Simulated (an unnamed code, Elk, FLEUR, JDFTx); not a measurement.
# Fitting the PBE energy curve of Ba

It takes space group Im-3m (No. 229, cubic). Conventional cell: a = 5.013 Å, b = 5.013 Å, c = 5.013 Å, α = 90.00°, β = 90.00°, γ = 90.00°. Ba (site symmetry m-3m) has 8 Ba at 4.34 Å as nearest neighbours.

The cell was scaled at fixed shape and fractions and run with Elk, all-electron APW+lo, large basis; PBE, k mesh 8 × 8 × 8 on the cell of 1 atom, fermi-dirac occupations of 0.05 eV, no spin polarisation, no spin-orbit coupling. Energies are those that the program minimises, any entropy of the smearing included. For a metal such a mesh isn't converged to the digits shown.

```csv
V (Å³/atom),energy over the lowest row (meV/atom)
59.2094,6.747
60.4692,2.877
61.7290,0.671
62.9888,0.000
64.2485,0.751
65.5083,?
66.7681,6.032
```

Problem. Fit the third-order Birch-Murnaghan form, give V0, B0 and B′, and predict the energy left open.

Solution. With y = (V0/V)^(2/3), E = E0 + (9 V0 B0/16) [(y - 1)³ B′ + (y - 1)² (6 - 4y)]. Least squares through the rows shown give V0 = 62.9371 Å³/atom, E0 = 0.002 meV, B0 = 9.000 GPa (1 eV/Å³ = 160.218 GPa) and B′ = 3.17, with a largest miss of 0.003 meV. At V = 65.5083 the form with these constants gives 2.792 meV; the run gave 2.798 meV an atom. Other set-ups at this level, from all their volumes (Å³/atom, GPa): unnamed code, unnamed-code PAW (earlier soft set): V0 62.933, B0 8.993; FLEUR, all-electron, FLAPW: V0 62.953, B0 8.991; JDFTx, PseudoDojo-SR-PBE-0.5-standard: V0 62.897, B0 8.994; JDFTx, PseudoDojo-SR-PBE-0.5-standard with smoothed tails: V0 62.891, B0 8.996.

Wall-clock times: PBE equation of state in the unnamed code, 5.8 s on one thread of Intel Xeon at 2.3 GHz. Each time covers all that its run computed. The hosts were shared, so the times are rough. The unnamed code was a development build.
